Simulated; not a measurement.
**ZnPt3, one cell by several methods**

```
Zn Pt
1.0
     3.89300    0.00000    0.00000
     0.00000    3.89300    0.00000
     0.00000    0.00000    3.89300
Zn Pt
1 3
Direct
  0.00000 0.00000 0.00000
  0.00000 0.50000 0.50000
  0.50000 0.00000 0.50000
  0.50000 0.50000 0.00000
```

Atom numbers follow the list: Zn1, Pt2, Pt3, Pt4.

The geometry is COD entry 1522607, unchecked; take it as a test cell.

No spin–orbit coupling, which matters for the heavy atoms here.

Levels of theory: DFT, PBE, PAW with the program's default frozen-core files, scalar-relativistic; DFT, PBE, all-electron PAW with datasets made for the crystal, scalar-relativistic; DFT, PBE, all-electron LAPW, scalar-relativistic.

For PAW: a Γ-centred 9×9×9 k mesh, Fermi–Dirac smearing of 0.03 eV, cutoff 420 eV, no spin polarisation. The crystal-made all-electron datasets (AE datasets) take a cutoff of 260 eV at this cell. LAPW targets a basis error of 1 meV/atom. The runs share mesh, smearing and spin set-up. Plane-wave (PAW) pressures include the program's estimate of the Pulay term.

Stress and pressure are positive in compression.

Spin–orbit coupling is left out, which moves gradients at and beside heavy atoms by some per cent and at worst by a factor of two.

In a metal, gradients converge slowly with the k mesh: the values move by tens of per cent from one mesh to another, at times in sign, so only the comparison on one mesh counts.

Levels count from the Fermi level.

```tsv
quantity	PAW	AE datasets	LAPW
pressure (GPa)	6.18	6.18	6.18
highest filled level at X (eV)	-0.588	-0.587	-0.587
lowest empty level at X (eV)	0.786	0.788	0.788
highest filled level at Γ (eV)	-0.681	-0.680	-0.680
lowest empty level at Γ (eV)	0.300	0.300	0.300
field gradient Vzz at Pt2 (10²¹ V/m²)	-9.62	-9.89	–
```

PAW's pressure differs from the LAPW value by about 0.01 GPa or less.

Timing: 3 timed runs behind this (inputs of 4 atoms) took 20 to 54 s of wall time each, on one thread (processor not recorded). Launch command: `dft run input.yaml --threads 1 --pin off --max-ram 3072MiB --backend cpu --events-out ev --progress --plain --runs-dir out`. The program was a development build.
